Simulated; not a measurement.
# Deforming HfTc

```xyz
2
Lattice="3.2700 0.0000 0.0000 0.0000 3.2700 0.0000 0.0000 0.0000 3.2700" Properties=species:S:1:pos:R:3 pbc="T T T"
Hf    0.0000    0.0000    0.0000
Tc    1.6350    1.6350    1.6350
```

Atom numbers follow the list: Hf1, Tc2.

The cell comes from COD entry 1523439, which wasn't checked; take it as a given geometry.

Spin polarisation is left out, and whether a magnetic state lies lower isn't shown here.

No spin–orbit coupling, which matters for the heavy atoms here.

Computed with DFT, PBEsol, all-electron PAW with datasets made for the crystal, scalar-relativistic.

Sampling and basis: a Γ-centred 13×13×13 k mesh, Fermi–Dirac smearing of 0.05 eV, cutoff 380 eV (chosen by the program for this cell), no spin polarisation.

The unchanged cell is at -7.38 GPa.

In a metal, stresses and small energies carry noise from the k mesh.

x, y and z are the Cartesian axes of the cell as listed; fractional coordinates follow a strain, and an engineering shear is twice the off-diagonal strain component.

Q: One change gave: energy change +3 meV/atom; stress change (xx, yy, zz, yz, xz, xy) 0.14, 0.14, 0.14, -1.00, -1.00, -1.00 GPa, compression positive. Which change was it?
A. equal xy, yz and zx engineering shear strains of -2 %
B. equal xy, yz and zx engineering shear strains of -1 %
C. equal xy, yz and zx engineering shear strains of +2 %
D. equal xy, yz and zx engineering shear strains of +1 %

A: C. For equal xy, yz and zx engineering shear strains of -2 %: energy change +4 meV/atom; stress change (xx, yy, zz, yz, xz, xy) 0.15, 0.15, 0.15, 1.29, 1.29, 1.29 GPa, compression positive. For equal xy, yz and zx engineering shear strains of -1 %: energy change under 1 meV/atom; stress change (xx, yy, zz, yz, xz, xy) 0.04, 0.04, 0.04, 0.59, 0.59, 0.59 GPa, compression positive. For equal xy, yz and zx engineering shear strains of +1 %: energy change under 1 meV/atom; stress change (xx, yy, zz, yz, xz, xy) 0.04, 0.04, 0.04, -0.52, -0.52, -0.52 GPa, compression positive.

Time and hardware: 5 timed runs behind this (inputs of 2 atoms) took 28 to 64 s of wall time each (median 50 s), on one thread of Arm Neoverse V2 or Intel Xeon Platinum 8488C (Sapphire Rapids). Launch command: `dft run input.yaml --threads 1 --pin off --max-ram 3072MiB --backend cpu --events-out ev --progress --plain --runs-dir out`. The hosts were shared, and the program was a development build.
